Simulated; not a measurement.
## Debugging a calculation of Al₂O₃

Intended: Al₂O₃, PBE, plane waves and PAW. The input:

```yaml
crystal:
  lattice:
    - [1.500843248, 0.8665122532, 5.76671378]
    - [-1.500843248, 0.8665122532, 5.76671378]
    - [0.0, -1.7330245065, 5.76671378]
  atoms:
    - { symbol: Al, position: [0.80706128, 0.80706128, 0.80706128] }
    - { symbol: Al, position: [0.30673961, 0.30673961, 0.30673961] }
    - { symbol: O, position: [0.97182741, 0.97182741, 0.97182741] }
    - { symbol: O, position: [0.41787587, 0.41787587, 0.41787587] }
    - { symbol: O, position: [0.19349481, 0.19349481, 0.19349481] }
basis:
  ecutwfc: 420
kpoints:
  mp_grid: { grid: [12, 12, 12] }
hamiltonian:
  xc: pbe
scf:
  occupations: { method: gaussian, width: 0.02 }
  max_iter: 2
  convergence: { accept_max_iter: true }
  initial_density: { chi_scale: 0, normalization: atom }
output:
  forces: true
  stress: true
  eigenvalues: true
```

Command:

```bash
dft run input.yaml --threads 1 --pin off --max-ram 2560MiB --backend cpu --events-out ev --progress --plain --runs-dir out
```

From the log (HF is the Harris–Foulkes energy, dr2 the density residual in eV):

```text
Warning: output.stress: scf.convergence.accept_max_iter lets an SCF close with its threshold on dr2 unmet. What such a close leaves in the stress no threshold then bounds, and a free energy that looks settled does not show it. To mend it, remove scf.convergence.accept_max_iter
basis.fft_grid_basis auto: the FFT boxes are laid along the combinations [[1, 0, -1], [0, 1, -1], [0, 0, 1]] of the cell's own vectors, 3.002, 3.002 and 6.021 Å long. The dense box has 24×24×45 points. Along the cell's own vectors, as sized, it would have 45×45×45, 3.52 times as many. Of the 6 symmetry operations that the crystal satisfies within crystal.symmetry.tolerance (time reversal apart …
Pseudopotential: Al, paw, valence charge 3, recommended cutoff 420 eV (normal)
Pseudopotential: O, paw, valence charge 6, recommended cutoff 420 eV (normal)
Crystal: 5 atoms, lattice volume = 44.998 Å³
Basis set: ecut = 420 eV, 841 PW (Γ), FFT grids on a1−a3, a2−a3, a3, exchange–correlation on 48×48×90 points (8 copies of the dense FFT grid, shifted against one another)
Bands: 17, of which v1, the nominal top of the filled ones, is band 12 counted from 1 (11 counted from 0)
Symmetry: 6 space group operations
Space group: R3m (ITA 160), of the structure as read, at distance tolerance 3.6e-5 Å
k-points: 189 of 1728 (time reversal used)
Initial density: superposition of atomic densities
SCF iter   1: HF=-2788.871446 eV  Δρ=1.85e-1  dr2=1.47e1
SCF iter   2: F=-2784.262013 eV  HF=-2784.406905 eV  Δρ=4.47e-2  dr2=5.37e-1
stopped at the declared iteration budget: scf.max_iter = 2 spent with dr2 = 5.4e-1 eV against the standard gate 1.0e-7 eV (scf.convergence.accept_max_iter; the run is reported unconverged — every observable carries the unconverged density's error)
SCF 1 stopped at its iteration budget after 2 iterations (unconverged): F = -2784.262013 eV  dr2 = 5.37e-1
SCF stopped at the declared iteration budget after 2 iterations (unconverged)
Free energy (F): -2784.262013 eV
E sigma→0 (E₀):  -2784.262013 eV
Fermi energy:    9.636236 eV
--- Forces (eV/Å), atoms counted from 1 ---
  atom   1  Al    -0.00000000     0.00000000    -0.03844952
  atom   2  Al     0.00000000    -0.00000000     0.03007879
  atom   3  O      0.00000000     0.00000000    -0.03120720
  atom   4  O     -0.00000000     0.00000000    -0.20559263
  atom   5  O      0.00000000    -0.00000000     0.25361786
--- Stress (GPa, compression-positive) ---
        8.382240       0.000000       0.000000
        0.000000       8.382240       0.000000
        0.000000       0.000000       5.889666
  P = ⅓ Tr σ = 7.5514 GPa (75.514 kbar)
```

Question: Why did this happen?

Answer: The fault is an unconverged density accepted at the iteration limit. The numbers come from a density that isn't self-consistent. The cure is a higher limit and no acceptance.

The change to the input (which also takes the starting density of the reference run):

```diff
 scf:
-  max_iter: 2
-  convergence: { accept_max_iter: true }
-  initial_density: { chi_scale: 0, normalization: atom }
```

With the mended input the run converges and gives a gap on the mesh of 4.30 eV, a pressure of 7.67 GPa.

Time of the mended run: 15 s on 1 thread of Intel(R) Xeon(R) Processor @ 2.70GHz (shared host), peak memory 0.46 GiB.

This form isn't the usual stable structure of the compound.